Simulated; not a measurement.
YbB6: band structure with r2SCAN

**What was measured.**

“Electronic structure of YbB6: Is it a Topological Insulator or not?”, 2015, arxiv:1508.07212 reports, for a bulk crystal of YbB6 at 30 K: band gap 0.32 eV (direct).

YbB6:

```xyz
7
Lattice="4.1444 0.0000 0.0000 0.0000 4.1444 0.0000 0.0000 0.0000 4.1444" Properties=species:S:1:pos:R:3 pbc="T T T"
Yb    0.0000    0.0000    0.0000
B     2.0722    2.0722    3.2865
B     2.0722    2.0722    0.8579
B     2.0722    3.2865    2.0722
B     3.2865    2.0722    2.0722
B     2.0722    0.8579    2.0722
B     0.8579    2.0722    2.0722
```

```
Program                             : unnamed code
Task                                : band structure
Functional                          : r2SCAN
Potentials or basis                 : built-in PAW
Cutoff                              : 500 eV (not typed: the program's choice for these potentials)
k mesh                              : 6 × 6 × 6
Occupations                         : fermi-dirac, width 0.05 eV
Spin                                : collinear spin, ferromagnetic start
Starting moments                    : [1.0, 0.0, 0.0, 0.0, 0.0, 0.0, 0.0] μB
Path                                : [["G", "X", "M", "G", "R", "X"], ["M", "R"]]
Points for each segment of the path : 10
```

- Pressure: -1.6 GPa
- Largest force: 1.579 eV/Å
- Band gap on the k mesh: none (metal or under the smearing width)
- Net moment: 0.00 μB per cell
- Absolute moment: 0.00 μB per cell

Forces in eV/Å, atoms in the order of the input:
```
Yb   0.000  0.000  0.000
B    0.000  0.000  1.579
B    0.000  0.000 -1.579
B    0.000  1.579  0.000
B    1.579  0.000  0.000
B    0.000 -1.579  0.000
B   -1.579  0.000  0.000
```

Levels at the corners of the path, in eV from the Fermi level:
Spin up:
```csv
point,band 17,band 18,band 19,band 20,band 21,band 22,band 23,band 24,band 25,band 26
Γ,-0.42,-0.32,-0.28,-0.28,-0.28,2.58,2.58,2.58,3.38,3.38
X,-0.29,-0.29,-0.24,-0.23,-0.23,-0.04,2.98,2.98,3.05,4.23
M,-0.29,-0.29,-0.27,-0.25,-0.25,2.77,2.77,4.41,4.56,5.02
Γ,-0.42,-0.32,-0.28,-0.28,-0.28,2.58,2.58,2.58,3.38,3.38
R,-0.32,-0.32,-0.31,-0.31,-0.31,3.25,4.57,5.86,5.86,5.95
X,-0.29,-0.29,-0.24,-0.23,-0.23,-0.04,2.98,2.98,3.05,4.23
M,-0.29,-0.29,-0.27,-0.25,-0.25,2.77,2.77,4.41,4.56,5.02
R,-0.32,-0.32,-0.31,-0.31,-0.31,3.25,4.57,5.86,5.86,5.95
```
Spin down:
```
point  band 17  band 18  band 19  band 20  band 21  band 22  band 23  band 24  band 25  band 26
    Γ    -0.42    -0.32    -0.28    -0.28    -0.28     2.58     2.58     2.58     3.38     3.38
    X    -0.29    -0.29    -0.24    -0.23    -0.23    -0.04     2.98     2.98     3.05     4.23
    M    -0.29    -0.29    -0.27    -0.25    -0.25     2.77     2.77     4.41     4.56     5.02
    Γ    -0.42    -0.32    -0.28    -0.28    -0.28     2.58     2.58     2.58     3.38     3.38
    R    -0.32    -0.32    -0.31    -0.31    -0.31     3.25     4.57     5.86     5.86     5.95
    X    -0.29    -0.29    -0.24    -0.23    -0.23    -0.04     2.98     2.98     3.05     4.23
    M    -0.29    -0.29    -0.27    -0.25    -0.25     2.77     2.77     4.41     4.56     5.02
    R    -0.32    -0.32    -0.31    -0.31    -0.31     3.25     4.57     5.86     5.86     5.95
```

It took 7.2 s on 4 threads of Intel(R) Xeon(R) 6975P-C (Granite Rapids), with other jobs on the host, peak memory 0.66 GiB.

Measured gap of YbB6: 0.32 eV (direct; 30 K; “Electronic structure of YbB6: Is it a Topological Insulator or not?”, 2015, arxiv:1508.07212). This calculation gives 0.00 eV (-0.32 eV). Spin-orbit coupling on Yb is left out. The value is that of r2SCAN on a finite k mesh, which can miss the band edges, without temperature or zero-point motion.

Caveat: the magnetic or orbital state may not be the lowest; spin-orbit coupling is left out, which moves the levels of the heavy elements; without U or exact exchange the f levels are misplaced, which can shift volumes; the PAW data sets come from PBE, with cores solved anew for the run's functional, which leaves a small shift of forces and pressure; forces of over 1 eV/Å show positions far from the minimum, so gaps and moduli don't describe the material at rest; the starting moments weren't kept. The state reached can hang on the start; a lower one may exist.
